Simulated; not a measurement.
Input and command of a calculation (plane waves; scalar-relativistic PAW potentials unless the input names others):

```yaml
crystal:
  lattice:
    - [3.1954894603, -3.7469798106, 0.0]
    - [3.1954894603, 3.7469798106, 0.0]
    - [0.0, 0.0, 5.0656592388]
  atoms:
    - { symbol: Hg, position: [0.3319444959, 0.6680555041, 0.75] }
    - { symbol: Hg, position: [0.6680555041, 0.3319444959, 0.25] }
    - { symbol: Te, position: [0.7707545029, 0.2292454971, 0.75] }
    - { symbol: Te, position: [0.2292454971, 0.7707545029, 0.25] }
basis:
  ecutwfc: 420
kpoints:
  mp_grid: { grid: [12, 12, 10] }
hamiltonian:
  xc: pbe
scf:
  occupations: { method: gaussian, width: 0.15 }
  max_iter: 100
output:
  forces: true
  eigenvalues: true
  stress: true
magnetization:
  spin_polarized: many
```

```bash
dft run input.yaml --threads 1 --pin off --max-ram 2560MiB --backend cpu --events-out ev --progress --plain --runs-dir out
```

Task: What is wrong with this input?

Result: The program refuses it, because of a value of the wrong type (magnetization.spin_polarized: not typed → "many"). Without that key it is accepted.

Abridged log:
```
Error: YAML parse error: error: line 25 column 19: invalid boolean (strict mode expects true/false)
  --> <input>:25:19
   |
23 |   stress: true
24 | magnetization:
25 |   spin_polarized: many
   |                   ^ invalid boolean (strict mode expects true/false)
```